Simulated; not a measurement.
# Mo: the effect of target pressure

Crystal: Mo.

```xyz
1
Lattice="2.8245 -0.0181 -0.0484 -1.4279 2.3175 0.0146 -0.0452 -0.0104 2.5373" Properties=species:S:1:pos:R:3 pbc="T T T"
Mo   -0.0226   -0.0052    1.2687
```

This isn't the form of Mo at room conditions, which is bcc.

The cell isn't the ideal one: cell sheared at random, sigma 0.01, atoms nudged by 0.01 Å.

Alike in all runs:

```yaml
Program: an electronic-structure code
Task: relaxation of cell and atoms
Functional: PBEsol
Potentials_or_basis: built-in PAW
Cutoff: "420 eV (not typed: the program's choice for these potentials)"
k_mesh: 11 × 11 × 10
Occupations: fermi-dirac, width 0.05 eV
Spin: no spin polarisation
```

Each run relaxes the cell or the atoms first.

| target pressure | relaxed volume (Å³/atom) |
| --- | --- |
| 0 GPa | 15.34 |
| 2 GPa | 15.23 |
| 5 GPa | 15.08 |
| 10 GPa | ? |
| 20 GPa | 14.39 |
| 30 GPa | 14.00 |

What does the run with target pressure 10 GPa give?

Relaxed volume 14.83 Å³/atom.

Worked out: In Murnaghan's law V^(-B') rises as a straight line in P. The other rows fit best with B' = 3.1, V0 = 15.34 Å³/atom and B0 = 284 GPa, which gives 14.83 Å³/atom at 10 GPa, against the run's 14.83.

Caveats: the plane-wave basis is chosen anew once the cell has moved, so the energies of steps on either side of that aren't comparable; the PAW data sets come from PBE, with cores solved anew for the run's functional, which leaves a small shift of forces and pressure; the volume moved by over 15 % (some runs).

Cost: 6 timed runs behind this (PBEsol cell relaxation) took 61 to 67 s of wall time each (median 65 s), on 2 threads of Arm Neoverse V1. Launch command: `dft run input.yaml --threads 2 --pin off --max-ram 5632MiB --backend cpu --events-out ev --progress --plain --runs-dir out`. The hosts were shared, and the program was a development build.
